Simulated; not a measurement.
**How much do the gradients of CaH2O2 depend on the method?**

Cell: a computed structure from the Materials Project (it need not be an observed phase), atoms as given.

```cif
data_CaH2O2
_symmetry_space_group_name_H-M 'P2_1/c'
_symmetry_Int_Tables_number 14
_cell_length_a 5.3953
_cell_length_b 6.0390
_cell_length_c 5.9524
_cell_angle_alpha 90.000
_cell_angle_beta 104.639
_cell_angle_gamma 90.000
loop_
_atom_site_label
_atom_site_type_symbol
_atom_site_symmetry_multiplicity
_atom_site_Wyckoff_symbol
_atom_site_fract_x
_atom_site_fract_y
_atom_site_fract_z
Ca Ca 4 e 0.3143 0.4298 0.6876
H5 H 4 e 0.1315 0.9974 0.7001
H9 H 4 e 0.2214 0.7216 0.9201
O13 O 4 e 0.0737 0.1217 0.7768
O17 O 4 e 0.4047 0.7385 0.9939
```

One atom of each set is listed.

First run. Level of theory: DFT, PBE, plane waves and PAW, scalar-relativistic, 420 eV cutoff, Γ-centred 4×4×4 k-points, Fermi–Dirac smearing 0.02 eV.

```csv
site,V_zz (10²¹ V/m²),η
Ca,-1.89,0.66
H5,4.35,0.01
H9,3.53,0.06
O13,12.85,0.02
O17,10.72,0.11
```

Second run. The same atoms and settings, except that the functional is r2SCAN and the cutoff is 500 eV.

Q: What does the second run give?

A: 

```json
{"site": "Ca", "V_zz": "-1.93", "η": "0.66", "change of V_zz": "-0.04"}
{"site": "H5", "V_zz": "4.28", "η": "0.01", "change of V_zz": "-0.07"}
{"site": "H9", "V_zz": "3.43", "η": "0.06", "change of V_zz": "-0.10"}
{"site": "O13", "V_zz": "13.54", "η": "0.02", "change of V_zz": "+0.69"}
{"site": "O17", "V_zz": "11.27", "η": "0.11", "change of V_zz": "+0.55"}
```

The largest change of V_zz is on O13, from 12.85 to 13.54. In per cent, |V_zz| changes by +2 on Ca, -3 to -2 on H, +5 on O (all sites that start above 0.5).

For the first run: The largest force is 0.3 eV/Å, so the atoms aren't at the calculated equilibrium and relaxing them would move these values.

Of two timed runs behind this (inputs of 20 atoms), the shorter took 26 s of wall time and the longer 48 s, on one thread of Intel Xeon Platinum 8375C (Ice Lake). Launch command: `dft run input.yaml --threads 1 --pin off --max-ram 2560MiB --backend cpu --events-out ev --progress --plain --runs-dir out`. The hosts were shared, and the program was a development build.
